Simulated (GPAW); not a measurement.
Write an ASE script for GPAW 26.7.0 that does the following.

| Item | Value |
| --- | --- |
| Task | dielectric tensor |
| Functional | PBE |
| Potentials or basis | GPAW PAW data sets (gpaw-data 1.2.1) |
| Cutoff | 500 eV |
| Basis | pw |
| k mesh | 7 × 7 × 7 |
| Occupations | fermi-dirac, width 0.001 eV |
| Spin | no spin polarisation |
| Response ecut | 80 eV |
| Maxiter | 150 |
| Response k mesh | 21 × 21 × 21 |
| Response bands | 24 |
| Kernels | ["RPA"] |
| Coarser k mesh | 21 × 21 × 21 |

The system is AlP.

```
P Al
1.0
     0.00000    2.77895    2.77895
     2.77895    0.00000    2.77895
     2.77895    2.77895    0.00000
P Al
1 1
Direct
  0.75000 0.75000 0.75000
  0.00000 0.00000 0.00000
```

These files were run (other wordings do the same):

run.py

```python
import numpy as np
from ase import Atoms
from ase.dft.bandgap import bandgap
from ase.io import write
from gpaw import GPAW, PW
from gpaw.response.df import DielectricFunction

atoms = Atoms(['P', 'Al'],
              cell=[[0.0, 2.7789547475, 2.7789547475],
                    [2.7789547475, 0.0, 2.7789547475],
                    [2.7789547475, 2.7789547475, 0.0]],
              scaled_positions=[[0.75, 0.75, 0.75],
                                [0.0, 0.0, 0.0]],
              pbc=True)

calc = GPAW(mode=PW(500),
            xc='PBE',
            kpts={'size': (7, 7, 7), 'gamma': True},
            occupations={'name': 'fermi-dirac', 'width': 0.001},
            nbands=11,
            convergence={'density': 1e-06},
            maxiter=150,
            txt='gpaw.txt')
atoms.calc = calc
energy = atoms.get_potential_energy()
calc.write('gs.gpw')
write('result.traj', atoms)
print(f'Energy: {energy:.6f} eV')
print('Fermi level:', round(calc.get_fermi_level(), 4), 'eV')
print(f'Gap: {bandgap(calc)[0]:.4f} eV, direct: {bandgap(calc, direct=True)[0]:.4f} eV')

for size in [(21, 21, 21)]:
    name = 'x'.join(str(n) for n in size)
    dense = calc.fixed_density(kpts={'size': size, 'gamma': True},
                               nbands=30, convergence={'bands': 24, 'eigenstates': 1e-7},
                               update_fermi_level=True, txt=f'dense-{name}.txt')
    dense.write(f'{name}.gpw', mode='all')
    df = DielectricFunction(f'{name}.gpw', frequencies=np.array([0.0]), hilbert=False, eta=0.001,
                            ecut=80, nbands=24, intraband=False, txt=f'df-{name}.txt')
    for xc in ['RPA']:
        for direction in ['x', 'y', 'z', [0, 1, 1], [1, 0, 1], [1, 1, 0]]:
            e0, e = df.get_macroscopic_dielectric_constant(xc=xc, direction=direction)
            print(f'{name} {xc} {direction}: {e0:.4f} without, {e:.4f} with local fields')
```

Potentials or basis: GPAW PAW data sets (gpaw-data 1.2.1), pw.

Run with:

```console
$ OMP_NUM_THREADS=1 python run.py
```

Results of the run:

```
Band gap on the k mesh                  : 1.79 eV, indirect (least direct gap 2.85 eV)
Electronic dielectric tensor (diagonal) : 7.53
```

Caveat: the long-wavelength limit can be off by a per cent or two; an odd mesh through Γ misses points on the zone boundary, where band edges often lie.

It took 6.5 min on 1 thread of Intel(R) Xeon(R) Processor @ 2.50GHz (Skylake/Cascade Lake) (shared host), peak memory 0.48 GiB.
